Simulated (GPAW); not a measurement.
# Rh (Fm-3m) in GPAW: notebook, part 3 of 3

GPAW 26.7.0. Earlier steps stand in the parts before.

### 5 Relaxation of cell and atoms, PBEsol+D3(BJ)

Input file run.py:

```python
from ase import Atoms
from ase.calculators.mixing import SumCalculator
from ase.filters import FrechetCellFilter
from ase.io import write
from ase.optimize import BFGS
from dftd3.ase import DFTD3
from gpaw import GPAW, PW, setup_paths

setup_paths.insert(0, '.')

atoms = Atoms(['Rh'],
              cell=[[0.0, 1.89785, 1.89785],
                    [1.89785, 0.0, 1.89785],
                    [1.89785, 1.89785, 0.0]],
              scaled_positions=[[0.0, 0.0, 0.0]],
              pbc=True)

calc = GPAW(mode=PW(600),
            xc='PBEsol',
            kpts={'size': (12, 12, 12), 'gamma': True},
            occupations={'name': 'fermi-dirac', 'width': 0.05},
            nbands=16,
            convergence={'density': 1e-05, 'forces': 0.0001},
            maxiter=150,
            txt='gpaw.txt')
atoms.calc = SumCalculator([calc, DFTD3(method='pbesol', damping='d3bj')])
opt = BFGS(FrechetCellFilter(atoms), trajectory='relax.traj', logfile='-')
done = opt.run(fmax=0.02, steps=60)
calc.write('gs.gpw')
write('result.traj', atoms)
print('Converged:', done)
print('Cell:', atoms.cell.cellpar().round(4))
print('Volume:', round(atoms.get_volume(), 4))
print(atoms.get_scaled_positions().round(5))
```

Potentials or basis: PAW data sets generated in the run's folder for this functional, pw.

Run with:

```bash
$ gpaw-setup -f PBEsol Rh
$ OMP_NUM_THREADS=1 python run.py
```

gpaw.txt:

```text
__  _  _
 | _ |_)|_||  |
 |__||  | ||/\| - 26.7.0

Input parameters:
  mode=PW(ecut=600.0),
  convergence={'density': 1e-05, 'forces': 0.0001},
  kpts=MonkhorstPack(size=(12, 12, 12), gamma=True),
  maxiter=150,
  nbands=16,
  occupations=Occupations(name='fermi-dirac', width=0.05),
  xc=XC(name='PBEsol')

Diagonalizing LCAO Hamiltonian
Converting LCAO to pw mode

       Rh

Atoms  # Å, Bohr magnetons
|   | symbol |        x |        y |        z |    initial magnetic moments |
|---|--------|----------|----------|----------|-----------------------------|
| 0 |     Rh | 0.000000 | 0.000000 | 0.000000 | ( 0.0000,  0.0000,  0.0000) |

Unit cell  # Å
| periodic |        x |        y |        z |  lengths |    angles |
|----------|----------|----------|----------|----------|-----------|
|      yes | 0.000000 | 1.897850 | 1.897850 | 2.683965 | 60.000000 |
|      yes | 1.897850 | 0.000000 | 1.897850 | 2.683965 | 60.000000 |
|      yes | 1.897850 | 1.897850 | 0.000000 | 2.683965 | 60.000000 |

Number of symmetries: 48
Symmetry operations  # r_c * U_cc + t_c -> r_c
|    | kind |            matrix            |
|----|------|------------------------------|
|  0 |  σ   |  1, 0, 0,  1, 0,-1,  1,-1, 0 |
|  1 |  C2  |  1, 0, 0,  1,-1, 0,  1, 0,-1 |
|  2 |  E   |  1, 0, 0,  0, 1, 0,  0, 0, 1 |
|  3 |  σ   |  1, 0, 0,  0, 0, 1,  0, 1, 0 |
|  4 |  C4  |  1, 0,-1,  1, 0, 0,  1,-1, 0 |
|  5 |  S6  |  1, 0,-1,  1,-1, 0,  1, 0, 0 |
|  6 |  σ   |  1, 0,-1,  0, 1,-1,  0, 0,-1 |
|  7 |  C3  |  1, 0,-1,  0, 0,-1,  0, 1,-1 |
|  8 |  S6  |  1,-1, 0,  1, 0, 0,  1, 0,-1 |
[... 444 lines left out ...]
No gap
No difference between direct/indirect transitions

Stress tensor  # eV/Ang^3
|         x |         y |         z |
|-----------|-----------|-----------|
| -0.051923 | -0.000000 |  0.000000 |
| -0.000000 | -0.051923 | -0.000000 |
|  0.000000 | -0.000000 | -0.051923 |

Forces  # eV/Ang
|       x |        y |        z |
|---------|----------|----------|
| 0.00000 | -0.00000 | -0.00000 |  # Rh   0

Interpolating wave functions to new cell

       Rh

Atoms  # Å, Bohr magnetons
|   | symbol |        x |         y |        z |    initial magnetic moments |
|---|--------|----------|-----------|----------|-----------------------------|
| 0 |     Rh | 0.000000 | -0.000000 | 0.000000 | ( 0.0000,  0.0000,  0.0000) |

Unit cell  # Å
| periodic |        x |        y |         z |  lengths |    angles |
|----------|----------|----------|-----------|----------|-----------|
|      yes | 0.000000 | 1.879188 |  1.879188 | 2.657573 | 60.000000 |
|      yes | 1.879188 | 0.000000 |  1.879188 | 2.657573 | 60.000000 |
|      yes | 1.879188 | 1.879188 | -0.000000 | 2.657573 | 60.000000 |

Number of symmetries: 48
Symmetry operations  # r_c * U_cc + t_c -> r_c
|    | kind |            matrix            |
|----|------|------------------------------|
|  0 |  σ   |  1, 0, 0,  1, 0,-1,  1,-1, 0 |
|  1 |  C2  |  1, 0, 0,  1,-1, 0,  1, 0,-1 |
|  2 |  E   |  1, 0, 0,  0, 1, 0,  0, 0, 1 |
|  3 |  σ   |  1, 0, 0,  0, 0, 1,  0, 1, 0 |
|  4 |  C4  |  1, 0,-1,  1, 0, 0,  1,-1, 0 |
|  5 |  S6  |  1, 0,-1,  1,-1, 0,  1, 0, 0 |
|  6 |  σ   |  1, 0,-1,  0, 1,-1,  0, 0,-1 |
|  7 |  C3  |  1, 0,-1,  0, 0,-1,  0, 1,-1 |
|  8 |  S6  |  1,-1, 0,  1, 0, 0,  1, 0,-1 |
[... 198 lines left out ...]
No gap
No difference between direct/indirect transitions

Stress tensor  # eV/Ang^3
|         x |         y |         z |
|-----------|-----------|-----------|
| -0.047657 | -0.000000 |  0.000000 |
| -0.000000 | -0.047657 | -0.000000 |
|  0.000000 | -0.000000 | -0.047657 |

Forces  # eV/Ang
|       x |       y |        z |
|---------|---------|----------|
| 0.00000 | 0.00000 | -0.00000 |  # Rh   0

# Writing to gs.gpw (mode='')
```

stdout:

```text
Step          Energy          fmax
BFGS:    0       -8.781936        0.739850
BFGS:    1       -8.793244        0.051466
BFGS:    2       -8.793282        0.002443
Converged: True
Cell: [ 2.6576  2.6576  2.6576 60.     60.     60.    ]
Volume: 13.2721
[[0. 0. 0.]]
```

Run time: 35 s. Hardware: 1 thread of Intel Xeon Platinum 8488C (Sapphire Rapids), shared host; peak memory 0.17 GiB.

What came out:

* Free energy: -8.7972 eV
* Relaxed volume: 13.27 Å³/atom
* Relaxed cell: a = 2.658 Å, b = 2.658 Å, c = 2.658 Å, α = 60.00°, β = 60.00°, γ = 60.00°
* Space group after relaxing (to 0.05 Å): Fm-3m (No. 225)
* Energy gained by relaxing: 11.3 meV/atom
* Ionic steps: 3
* Pressure after relaxing: 0.0 GPa
* Band gap on the k mesh: none (metal or under the smearing width)
* Dispersion energy per atom: -0.630 eV

The path:
```
step  energy change (eV)  largest force (eV/Å)  pressure (GPa)  volume (Å³)
   1              0.0000                0.0000           -8.67        13.67
   2             -0.0113                0.0000            0.62        13.24
   3             -0.0113                0.0000           -0.03        13.27
```

Final structure:
```cif
data_structure
_symmetry_space_group_name_H-M 'P 1'
_symmetry_Int_Tables_number 1
_cell_length_a 2.6576
_cell_length_b 2.6576
_cell_length_c 2.6576
_cell_angle_alpha 60.000
_cell_angle_beta 60.000
_cell_angle_gamma 60.000
_cell_volume 13.27
loop_
_atom_site_label
_atom_site_type_symbol
_atom_site_fract_x
_atom_site_fract_y
_atom_site_fract_z
_atom_site_occupancy
Rh1 Rh 0.00000 0.00000 0.00000 1
```

Levels at points of the mesh, in eV from the Fermi level:
```
           k point  band 3  band 4  band 5  band 6  band 7  band 8  band 9  band 10  band 11  band 12
(0.00, 0.00, 0.00)  -46.42   -8.31   -3.29   -3.29   -3.29   -1.07   -1.07    16.26    22.16    22.16
(0.50, 0.50, 0.00)  -46.73   -6.68   -6.29    0.56    1.03    1.03    3.22    12.64    13.77    13.77
(0.50, 0.50, 0.50)  -46.54   -6.45   -3.37   -3.37    0.59    0.59    0.61     8.94    15.70    22.57
```

Caveat: the real-space grid changes only in steps as the cell moves; pairwise dispersion overbinds metals, which lowers pressure and volume.

### 6 Relaxation of cell and atoms, PBEsol+D3(BJ)+ATM

run.py, as its differences from that of step 5:

```diff
@@ -25,3 +25,3 @@
             txt='gpaw.txt')
-atoms.calc = SumCalculator([calc, DFTD3(method='pbesol', damping='d3bj')])
+atoms.calc = SumCalculator([calc, DFTD3(damping='d3bj', params_tweaks=dict(method='pbesol', atm=True))])
 opt = BFGS(FrechetCellFilter(atoms), trajectory='relax.traj', logfile='-')
```

Potentials or basis: PAW data sets generated in the run's folder for this functional, pw.

Run with:

```bash
$ gpaw-setup -f PBEsol Rh
$ OMP_NUM_THREADS=1 python run.py
```

It took 40 s on 1 thread of Intel Xeon Platinum 8488C (Sapphire Rapids), shared host; peak memory 0.17 GiB.

The run converged. Its results:

```
Free energy                            : -8.7132 eV
Relaxed volume                         : 13.36 Å³/atom
Relaxed cell                           : a = 2.663 Å, b = 2.663 Å, c = 2.663 Å, α = 60.00°, β = 60.00°, γ = 60.00°
Space group after relaxing (to 0.05 Å) : Fm-3m (No. 225)
Energy gained by relaxing              : 6.9 meV/atom
Ionic steps                            : 3
Pressure after relaxing                : 0.0 GPa
Band gap on the k mesh                 : none (metal or under the smearing width)
Dispersion energy per atom             : -0.542 eV
```

Step by step:
```csv
step,energy change (eV),largest force (eV/Å),pressure (GPa),volume (Å³)
1,0.0000,0.0000,-6.79,13.67
2,-0.0069,0.0000,0.49,13.34
3,-0.0069,0.0000,-0.02,13.36
```

Final structure:
```
Rh
1.0
     0.00000    1.88323    1.88323
     1.88323    0.00000    1.88323
     1.88323    1.88323    0.00000
Rh
1
Direct
  0.00000 0.00000 0.00000
```

Levels at points of the mesh, in eV from the Fermi level:
```tsv
k point	band 3	band 4	band 5	band 6	band 7	band 8	band 9	band 10	band 11	band 12
(0.00, 0.00, 0.00)	-46.41	-8.26	-3.25	-3.25	-3.25	-1.06	-1.06	16.26	22.12	22.12
(0.50, 0.50, 0.00)	-46.71	-6.62	-6.23	0.56	1.02	1.02	3.21	12.56	13.73	13.73
(0.50, 0.50, 0.50)	-46.52	-6.39	-3.33	-3.33	0.58	0.58	0.62	8.88	15.70	22.50
```

Caveat: the real-space grid changes only in steps as the cell moves; pairwise dispersion overbinds metals, which lowers pressure and volume.

### 7 Overview

| task | level | potentials or basis | cell | k mesh | cutoff (eV) | maxiter | convergence | optimizer | fmax | max steps | gap on the mesh (eV) | pressure (GPa) | relaxed volume (Å³/atom) |
| --- | --- | --- | --- | --- | --- | --- | --- | --- | --- | --- | --- | --- | --- |
| single point | r2SCAN | GPAW PAW data sets (gpaw-data 1.2.1), pw | volume scaled by 0.96 | 10 × 10 × 10 | 450 | 120 | default | - | - | - | none | 18.3 | - |
| relaxation of cell and atoms | PBEsol | PAW data sets generated in the run's folder for this functional, pw | relaxed | 12 × 12 × 12 | 600 | 150 | density=1e-05 forces=0.0001 | BFGS | 0.02 eV/Å | 60 | none | 0.1 | 13.60 |
| relaxation of cell and atoms | PBEsol+D3 | PAW data sets generated in the run's folder for this functional, pw | relaxed | 12 × 12 × 12 | 600 | 150 | density=1e-05 forces=0.0001 | BFGS | 0.02 eV/Å | 60 | none | 0.0 | 13.29 |
| relaxation of cell and atoms | PBEsol+D3(BJ) | PAW data sets generated in the run's folder for this functional, pw | relaxed | 12 × 12 × 12 | 600 | 150 | density=1e-05 forces=0.0001 | BFGS | 0.02 eV/Å | 60 | none | 0.0 | 13.27 |
| relaxation of cell and atoms | PBEsol+D3(BJ)+ATM | PAW data sets generated in the run's folder for this functional, pw | relaxed | 12 × 12 × 12 | 600 | 150 | density=1e-05 forces=0.0001 | BFGS | 0.02 eV/Å | 60 | none | 0.0 | 13.36 |

Alike in all rows: no spin polarisation; smearing fermi-dirac 0.05 eV.

Caveats: the real-space grid changes only in steps as the cell moves (some runs); pairwise dispersion overbinds metals, which lowers pressure and volume (some runs); the cutoff is short for stress and forces, so pressures can be off by a GPa or more (some runs); the PAW data sets were made with another functional, which shifts forces and pressure a little (some runs).

Absolute energies hang on the potentials; compare differences alone.
